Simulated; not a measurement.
Input for the program (plane-wave DFT), Cs2O:

```yaml
crystal:
  lattice:
    - [2.3576775661, 1.3612057775, 7.0132073531]
    - [-2.3576775661, 1.3612057775, 7.0132073531]
    - [0.0, -2.7224115549, 7.0132073531]
  atoms:
    - { symbol: Cs, position: [0.256, 0.256, 0.256] }
    - { symbol: Cs, position: [0.744, 0.744, 0.744] }
    - { symbol: O, position: [0.0, 0.0, 0.0] }
basis:
  ecutwfc: 380
  precision: f64
kpoints:
  mp_grid: { grid: [3, 3, 3] }
hamiltonian:
  xc: blyp
scf:
  occupations: { method: fixed }
output:
  forces: true
  stress: true
  eigenvalues: true
```

Command:

```bash
dft run input.yaml --threads 1 --pin off --max-ram 1331MiB --backend cpu --events-out ev --progress --plain --runs-dir out
```

Output, shortened (HF is the Harris–Foulkes energy, dr2 the density residual in eV):

```text
Warning: basis.ecutwfc = 380 eV is below the records' recommended 420 eV, and the density's cutoff is lower with it unless basis.ecutrho_ratio is high enough to keep the records' density cutoff: compare with a run at a higher cutoff
basis.fft_grid_basis auto: the FFT boxes are laid along the combinations [[1, 0, -1], [0, 1, -1], [0, 0, 1]] of the cell's own vectors, 4.715, 4.715 and 7.523 Å long. The dense box has 30×30×48 points. Along the cell's own vectors, as sized, it would have 48×48×48, 2.56 times as many. Of the 12 symmetry operations that the crystal satisfies within crystal.symmetry.tolerance (time reversal apart …
Pseudopotential: Cs, paw, valence charge 9, recommended cutoff 420 eV (normal)
Pseudopotential: O, paw, valence charge 6, recommended cutoff 420 eV (normal)
Crystal: 3 atoms, lattice volume = 135.044 Å³
Basis set: ecut = 380 eV, 2267 PW (Γ), FFT grids on a1−a3, a2−a3, a3, exchange–correlation on 60×60×96 points (8 copies of the dense FFT grid, shifted against one another)
Bands: 16, of which v1, the nominal top of the filled ones, is band 12 counted from 1 (11 counted from 0)
Symmetry: 12 space group operations
Space group: R-3m (ITA 166), of the structure as read, at distance tolerance 5.1e-5 Å
k-points: 6 of 27
PAW frozen core: Cs, regenerated for the run's functional, and the local potential with it (the file was generated under x = pbe(κ = 0.804, μ = 0.2195), c = pbe(β = 0.0667))
PAW frozen core: O, regenerated for the run's functional, and the local potential with it (the file was generated under x = pbe(κ = 0.804, μ = 0.2195), c = pbe(β = 0.0667))
Initial density: superposition of atomic densities, corrected by the library's trained network
SCF iter   1: HF=-11948.528963 eV  Δρ=1.09e-2  dr2=2.31e-1
SCF iter   2: HF=-11948.550972 eV  Δρ=1.60e-2  dr2=4.07e-1
SCF iter   3: HF=-11948.502950 eV  Δρ=4.28e-3  dr2=2.44e-2
SCF iter   4: HF=-11948.501062 eV  Δρ=8.34e-4  dr2=1.15e-3
SCF iter   5: HF=-11948.501069 eV  Δρ=2.72e-4  dr2=1.95e-4
SCF iter   6: HF=-11948.501040 eV  Δρ=2.94e-5  dr2=2.66e-6
SCF iter   7: HF=-11948.501038 eV  Δρ=1.10e-5  dr2=3.11e-7
SCF iter   8: F=-11948.501038 eV  HF=-11948.501038 eV  Δρ=3.86e-6  dr2=3.05e-8
SCF 1 converged in 8 iterations: F = -11948.501038 eV  dr2 = 3.05e-8
SCF converged after 8 iterations
Free energy (F): -11948.501038 eV
E sigma→0 (E₀):  -11948.501038 eV
Fermi energy:    4.371253 eV
--- Forces (eV/Å), atoms counted from 1 ---
  atom   1  Cs     0.00000000     0.00000000     0.66899340
  atom   2  Cs     0.00000000    -0.00000000    -0.66899340
  atom   3  O      0.00000000     0.00000000     0.00000000
--- Stress (GPa, compression-positive) ---
       -2.111596       0.000000       0.000000
        0.000000      -2.111596       0.000000
        0.000000       0.000000      -2.058391
  P = ⅓ Tr σ = -2.0939 GPa (-20.939 kbar)
```

Settings here are deliberately varied, not converged. Forces of this functional on these PAW sets can be off by 10 %.

Wall times with 3 atoms in the input: BLYP single point, 4.8 s; PBE single point, 8.9 s. They ran on one thread (processor not recorded). The times give a sense of scale, and aren't a controlled comparison. The program was a development build.
